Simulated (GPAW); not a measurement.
HgTe (Coloradoite):

```
Hg Te
1.0
     0.00000    3.21450    3.21450
     3.21450    0.00000    3.21450
     3.21450    3.21450    0.00000
Hg Te
1 1
Direct
  0.00000 0.00000 0.00000
  0.75000 0.75000 0.75000
```

* Program: GPAW 26.7.0
* Task: relaxation of cell and atoms
* Functional: PBE
* Dispersion: D3(op)
* Potentials or basis: GPAW PAW data sets (gpaw-data 1.2.1)
* Cutoff: 600 eV
* Basis: pw
* k mesh: 7 × 7 × 7
* Occupations: fermi-dirac, width 0.05 eV
* Spin: no spin polarisation

At the start: pressure 2.8 GPa; volume 33.22 Å³/atom.

**Question.** Where does the relaxation end?

**Answer.** Over 4 steps the energy falls by 18.4 meV/atom and the volume is 35.42 Å³/atom (+6.6 %); space group F-43m (No. 216, to 0.05 Å).

The path:
| step | energy change (eV) | largest force (eV/Å) | pressure (GPa) | volume (Å³) |
| --- | --- | --- | --- | --- |
| 1 | 0.0000 | 0.0000 | 2.81 | 66.43 |
| 2 | -0.0131 | 0.0000 | 2.19 | 67.26 |
| 3 | -0.0365 | 0.0000 | 0.19 | 70.51 |
| 4 | -0.0367 | 0.0000 | 0.01 | 70.84 |

Final structure:
```yaml
crystal:
  lattice:
    - [0.00000, 3.28408, 3.28408]
    - [3.28408, 0.00000, 3.28408]
    - [3.28408, 3.28408, 0.00000]
  atoms:
    - { symbol: Hg, position: [0.00000, 0.00000, 0.00000] }
    - { symbol: Te, position: [0.75000, 0.75000, 0.75000] }
```

Caveat: the real-space grid changes only in steps as the cell moves; pairwise dispersion overbinds metals, which lowers pressure and volume.

The GPAW run behind this (2 atoms in its input) took 37 s of wall time on one thread of Intel Xeon 6975P-C (Granite Rapids). The host was shared with other jobs, which can slow a run.
